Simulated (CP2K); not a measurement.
Crystal: MgO2.

```
CELL_PARAMETERS angstrom
4.82861 0.00000 0.00000
0.00000 4.82861 0.00000
0.00000 0.00000 4.82861
ATOMIC_POSITIONS crystal
Mg 0.00000 0.00000 0.00000
Mg 0.50000 0.00000 0.50000
Mg 0.50000 0.50000 0.00000
Mg 0.00000 0.50000 0.50000
O 0.58942 0.91058 0.08942
O 0.91058 0.08942 0.58942
O 0.08942 0.58942 0.91058
O 0.41058 0.41058 0.41058
O 0.58942 0.58942 0.58942
O 0.91058 0.41058 0.08942
O 0.08942 0.91058 0.41058
O 0.41058 0.08942 0.91058
```

The cell is a database's computed one.

Program: CP2K 2026.2. Alike in all runs: task single point; potentials or basis POTENTIAL_UZH Mg GTH-PBE-q10, O GTH-PBE-q6; DZVP-MOLOPT-PBE-GTH basis; no spin polarisation; cell as given; k mesh 4 × 4 × 4; smearing fermi-dirac 0.05 eV.

Problem. Order these runs on this cell by their band gap on the k mesh, lowest first.
A. level r2SCAN
B. level vdW-DF2; cutoff of the non-local correlation (Ry) 300
C. level LDA
D. level revPBE

Solution. C (3.66 eV), D (3.97 eV), B (4.17 eV), A (4.48 eV).

Caveats: the basis of atomic orbitals isn't converged, which shifts pressures, moduli and gaps.

A k mesh can miss the band edges.

Runs at the PBE level aren't shown here.

Wall time of the runs with 12 atoms in the input: LDA single point, 41 s; revPBE single point, 53 s; vdW-DF2 single point, 77 s; r2SCAN single point, 8.6 min. They ran on one thread of Arm Neoverse V2. Launch command: `OMP_NUM_THREADS=1 cp2k.psmp -i mgo2_scf.inp -o mgo2_scf.out`. Each time covers all that its run computed. The hosts were shared with other jobs, which can slow a run.
